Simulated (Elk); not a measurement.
**GaP under changes of volume**

One of the cells (20.240 Å³/atom); the others are scaled copies at fixed shape and fractional positions:

```xyz
2
Lattice="0.0000 2.7252 2.7252 2.7252 0.0000 2.7252 2.7252 2.7252 0.0000" Properties=species:S:1:pos:R:3 pbc="T T T"
Ga    0.0000    0.0000    0.0000
P     4.0879    4.0879    4.0879
```

| Item | Value |
| --- | --- |
| Program | Elk 11.2.3 (patched build) |
| Functional | LDA |
| Potentials or basis | APW+lo converged |
| rgkmax | 10 |
| k mesh | 8 × 8 × 8 |
| Occupations | fermi-dirac, width 0.05 eV |
| Spin | no spin polarisation |

| volume (Å³/atom) | energy over the lowest point (meV/atom) | gap on the mesh (eV) |
| --- | --- | --- |
| 19.026 | ? | ? |
| 19.431 | 0.00 | 1.42 |
| 19.836 | 0.37 | 1.46 |
| 20.240 | 5.14 | 1.49 |
| 20.645 | 13.83 | 1.44 |
| 21.050 | 26.04 | 1.29 |
| 21.455 | 41.37 | 1.13 |

Q: What does the run at 19.026 Å³/atom give?

A: Energy over the lowest point 4.56 meV/atom; gap on the mesh 1.37 eV.

Worked out: A Birch-Murnaghan fit of order 3 (a polynomial in V^(-2/3)) to the other rows has its minimum at 19.60 Å³/atom with B0 = V·E''(V) = 90 GPa and B' = 4.5. It gives 4.57 meV/atom at 19.026 Å³/atom, against the run's 4.56. A parabola through the other rows of the gap, of slope 8.37 eV per unit of ln V there, extrapolates to 1.27 eV, against the run's 1.37.

Energies are extrapolated to zero smearing.

Caveats: some core charge leaks from the spheres.

A mesh can miss the band edges. Spin-orbit coupling on Ga is left out.

Time and hardware: 7 timed runs behind this (LDA equation of state; inputs of 2 atoms) took 70 to 80 s of wall time each (median 75 s), on 4 threads of Arm Neoverse V2. Launch command: `OMP_NUM_THREADS=4 elk`. The hosts were shared with other jobs, which can slow a run.
